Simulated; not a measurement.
YOBr (P4/nmm) from a database structure, relaxed with r2SCAN+rVV10. The symmetry is P4/nmm (No. 129, tetragonal); a = 3.833 Å, c = 8.206 Å in the conventional setting, 20.09 Å³ an atom. Y has 4 O at 2.22 Å and 4 Br at 3.16 Å; Br has 4 Y at 3.16 Å; O has 4 Y at 2.22 Å.

The axes x, y and z are those of this cell:
```
Y Br O
1.0
     3.83307    0.00000    0.00000
     0.00000    3.83307    0.00000
     0.00000    0.00000    8.20579
Y Br O
2 2 2
Direct
  0.00000 0.50000 0.13719
  0.50000 0.00000 0.86281
  0.00000 0.50000 0.66455
  0.50000 0.00000 0.33545
  0.00000 0.00000 0.00000
  0.50000 0.50000 0.00000
```

Unstrained: PBE gives a direct gap of 4.389 eV at Γ. With r2SCAN the gap is 4.955 eV and direct, at Γ. With HSE06 the gap is 5.632 eV and direct, at Γ. Meshes: PBE 6×6×4, r2SCAN 6×6×4, HSE06 4×4×2. Strains are changes of length per length. After each strain the atoms were relaxed again with r2SCAN+rVV10 in this cell and within any symmetry left, so distortions that break it or need a larger cell weren't tested; points keep the names that they have in the unstrained zone. Spin-unpolarised throughout; all numbers are computed.

(1) Apply uniaxial +4.9 % along z, other directions held. How far does the gap move, against the unstrained cell?

(2) Estimate what uniaxial +2.93 % along y, other directions held does to the gap.

(3) Estimate what epitaxial +2.13 % in the xy plane, free normal strain -3.40 % does to the gap.

(4) Order the strained cells by their HSE06 gap, smallest first.
A. epitaxial +2.13 % in the xy plane
B. uniaxial +4.9 % along z, other directions held
C. uniaxial +2.93 % along y, other directions held

Answers

(1) PBE: the gap goes from 4.389 to 4.536 eV (+0.147 eV); least and direct gap lie within 0.04 eV, so its kind isn't settled; with r2SCAN the top three valence levels at Γ, grouped 1+2 from the top over 124 meV, become 1+2 over 71 meV. r2SCAN: the gap goes from 4.955 to 5.119 eV (+0.164 eV). HSE06: the gap goes from 5.632 to 5.797 eV (+0.165 eV); least and direct gap lie within 0.04 eV, so its kind isn't settled.

(2) PBE: the gap goes from 4.389 to 4.279 eV (-0.111 eV); with r2SCAN the top three valence levels at Γ, grouped 1+2 from the top over 124 meV, become 1+1+1 over 262 meV. r2SCAN: the gap goes from 4.955 to 4.842 eV (-0.113 eV). HSE06: the gap goes from 5.632 to 5.516 eV (-0.116 eV).

(3) PBE: the gap goes from 4.389 to 4.188 eV (-0.201 eV); with r2SCAN the top three valence levels at Γ, grouped 1+2 from the top over 124 meV, become 1+2 over 232 meV. r2SCAN: the gap goes from 4.955 to 4.745 eV (-0.210 eV). HSE06: the gap goes from 5.632 to 5.415 eV (-0.217 eV).

(4) A (5.41 eV), C (5.52 eV), B (5.80 eV).

Spin-orbit coupling is left out.

The meshes of the hybrids are coarse, so their gaps aren't converged to the digits shown.

The splittings at Γ are without spin-orbit coupling, which is tenths of an eV in such compounds, regroups them and changes the shifts of the gap.

Wall time of the runs with 6 atoms in the input: PBE single point (4 runs), 2.3 to 3.4 s each; r2SCAN single point (4 runs), 5.4 to 8 s each; HSE06 single point (4 runs), 38 to 49 s each. They ran on 4 threads of Arm Neoverse V1. Launch command: `dft run input.yaml --threads 4 --pin off --max-ram 4608MiB --backend cpu --events-out ev --progress --plain --runs-dir out`. The times give a sense of scale, and aren't a controlled comparison. The hosts were shared with other jobs. The program was a development build.
